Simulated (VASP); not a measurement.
A run of VASP 6.6.1:

INCAR

```
PREC = Accurate
ENCUT = 520
EDIFF = 1E-7
ISMEAR = -1
SIGMA = 0.05
LREAL = F
LASPH = T
NELM = 80
ALGO = Normal
ISIF = 2
LWAVE = F
LCHARG = F
GGA = PE
NBANDS = 31
```

File KPOINTS:

```
Automatic mesh
0
Gamma
  7 7 7
```

File POSCAR:

```
ScZn
1.0
   -3.3493745800      0.0421958400     -3.3141712500
    0.0187280700     -3.2979317600     -3.2907034900
   -3.2871301600     -3.2591551000     -0.0200485900
Sc Zn
2 2
Direct
    0.5019992200      0.5011159900      0.5011619400
    0.0004932300      0.9990230000      0.0004069900
    0.2422312900      0.2513210900      0.2525422700
    0.7552762600      0.7485399100      0.7458888100
```

Potentials or basis: VASP PAW PBE potentials, release 64 (Sc_sv, Zn).

Launch:

```sh
$ cat potpaw_PBE.64/Sc_sv/POTCAR potpaw_PBE.64/Zn/POTCAR > POTCAR
$ mpirun -np 1 vasp_std > vasp.out
```

Hardware: 1 thread of Intel(R) Xeon(R) 6975P-C (Granite Rapids), with other jobs on the host.

Task: How long does it take, and how much memory?

Result: Run time: 3.1 min on 1 thread of Intel(R) Xeon(R) 6975P-C (Granite Rapids) (shared host), peak memory 0.44 GiB. Counts: scf iterations 15, k points 172.
